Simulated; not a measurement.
Li interstitial in C

These are results of DFT PBE+D3(BJ), scalar-relativistic, plane waves, PAW, not measurements. Settings: 420 eV cutoff, 7×7×4 k-mesh, shifted by half a step, Gaussian smearing of 0.10 eV, no spin polarisation.

Host crystal, relaxed:

```yaml
crystal:
  lattice:
    - [2.46474, 0.00000, 0.00000]
    - [-1.23237, 2.13453, 0.00000]
    - [0.00000, 0.00000, 3.56743]
  atoms:
    - { symbol: C, position: [0.33333, 0.66667, 0.00000] }
    - { symbol: C, position: [0.66667, 0.33333, 0.00000] }
```

Supercell of 12 atoms, rows in host cell vectors: 1 -1 0; 1 2 0; 0 0 2. Atoms relax at the host's cell, keeping the symmetry that the supercell leaves at the site. The cell is small, so energies carry finite-size errors of tenths of an eV. The host is a metal. Atoms are taken from and returned to the elements' standard states.

Defect: Li interstitial at (0.000, 0.000, 0.500) of the host cell.

Task: What is the formation energy of the neutral defect?

Result: 0.02 eV.

Task: Does the neutral defect carry a moment, and how do its surroundings relax?

Result: The neutral run had no spin polarisation, so a moment wasn't tested. The nearest neighbours before are 12 C at 2.28 Å; after relaxation the atoms near the site are 12 C at 2.35 Å; the largest move is 0.09 Å.

Wall time of the runs, where recorded: PBE+D3(BJ) single point (12 atoms), 0.82 s on 4 threads of AMD EPYC 7B13 (Zen 3); PBE+D3(BJ) relaxation (13 atoms), 7.1 s on 4 threads of Arm Neoverse N1. Each time covers all that its run computed. The machines were shared, so the times are rough. The program was a development build.
